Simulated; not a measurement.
A crystal relaxed with r2SCAN+rVV10 in a PAW code has space group I4/mcm (No. 140) and a = 8.523 Å, c = 7.222 Å.

```tsv
atom	site	x	y	z
Tl	4a	0.0000	0.0000	0.2500
In	4b	0.0000	0.5000	0.2500
Xx	8h	0.1803	0.6803	0.0000
```

r2SCAN gives an indirect gap of 0.73 eV, from M to X–P (0.52 of the way from X); the least direct gap is 0.96 eV at Z₀–M (0.20 of the way from Z₀). With HSE06 the valence top lies at M and the conduction bottom at X–P (0.52 of the way from X), 0.93 eV higher; the smallest vertical gap, at Z₀–M (0.20 of the way from Z₀), is 1.08 eV. Meshes: r2SCAN 6×6×6, HSE06 4×4×4. r2SCAN's ε∞ is 10.8 along x and y, 12.1 along z.

Problem. Which element is Xx?
A. S
B. Se
C. O
D. Te

Solution. D. Xx is Te: TlInTe2 (started from an entry of an open crystallographic database). Around Tl lie 2 Tl at 3.61 Å and 8 Te at 3.61 Å; around In lie 4 Te at 2.83 Å; around Te lie 2 In at 2.83 Å and 4 Tl at 3.61 Å.

(Simulation; spin polarisation is off.)

Spin-orbit coupling is left out; in compounds of Pb, Bi, Tl or Hg it can lower a gap by up to about 1 eV, split its edges or invert the bands.

Where an edge lies off the special points, it is a point of the mesh or the k point where a search put PBE's edge or least direct gap, reused for the other functionals, whose own edges may lie a little apart.

For a response run the program warns that the ground state's bands aren't all converged, so ε∞ carries an extra error.

Cost: 7 timed runs behind this (inputs of 8 atoms) took 21 s to 2.2 min of wall time each (median 73 s), on 2 threads of AMD EPYC 7R13 (Zen 3), plus one NVIDIA H100 GPU for 3 of the runs. For example: PBE band structure, 21 s on 2 threads; HSE06 single point, 2.1 min on one NVIDIA H100 GPU, with 2 threads. This isn't a like-for-like benchmark. The hosts were shared with other jobs. The program was a development build.
